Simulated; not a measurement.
ZnS: Cr on a Zn site

These are results of DFT PBE, scalar-relativistic, plane waves, PAW, not measurements. Settings: 420 eV cutoff, 2×2×2 k-mesh, shifted by half a step, Gaussian smearing of 0.01 eV, collinear spin.

Host crystal, relaxed:

```cif
data_structure
_symmetry_space_group_name_H-M 'P 1'
_symmetry_Int_Tables_number 1
_cell_length_a 3.8441
_cell_length_b 3.8441
_cell_length_c 6.3046
_cell_angle_alpha 90.000
_cell_angle_beta 90.000
_cell_angle_gamma 120.000
_cell_volume 80.68
loop_
_atom_site_label
_atom_site_type_symbol
_atom_site_fract_x
_atom_site_fract_y
_atom_site_fract_z
_atom_site_occupancy
Zn1 Zn 0.33333 0.66667 0.00027 1
Zn2 Zn 0.66667 0.33333 0.50027 1
S1 S 0.33333 0.66667 0.37473 1
S2 S 0.66667 0.33333 0.87473 1
```

Supercell of 48 atoms, rows in host cell vectors: 0 -2 -1; -2 0 -1; 2 2 -1. Atoms relax at the host's cell, keeping the symmetry that the supercell leaves at the site. The cell is small, so energies carry finite-size errors of tenths of an eV. The host's Kohn–Sham gap is 2.08 eV. Atoms are taken from and returned to the elements' standard states. Charged cells are corrected for image charges with the computed static dielectric tensor (mean 9.2) and aligned with the host's potential at far atoms (alignment terms reach 0.02 eV). No band-filling term is added, and the Fermi level counts from the host's valence band top.

Defect: Cr on a Zn site set at (0.333, 0.667, 0.000) of the host cell. Before relaxation its nearest neighbours are 4 S at 2.36 Å.

| charge | E_f at the valence band top (eV) | over the neutral state (eV) | moment (μB) | largest move (Å) | atoms near the site |
| --- | --- | --- | --- | --- | --- |
| +1 | 0.79 | -0.81 | 3.00 | 0.10 | 3 S at 2.30 Å, 1 S at 2.34 Å |
| 0 | 1.60 | 0.00 | 4.00 | 0.08 | 3 S at 2.38 Å, 1 S at 2.40 Å |

Among the charges computed the stable one is +1 at the valence band top, changing to 0 at 0.81 eV.

Time and hardware: 6 of the runs behind this (inputs of 2 to 48 atoms) took 10 s to 11 min of wall time each (median 33 s), on 1 to 10 threads of Arm Neoverse V1 or Intel Xeon Platinum 8259CL (Skylake/Cascade Lake), where recorded. Among them: PBE single point, 40 s on 4 threads; PBE relaxation (2 runs), 7.9 to 11 min each on 4 threads. Launch command of the longest: `dft run input.yaml --threads 4 --pin off --max-ram 6144MiB --backend cpu --events-out ev --progress --plain --runs-dir out`. This isn't a like-for-like benchmark. Some machines were shared with other jobs. The program was a development build.
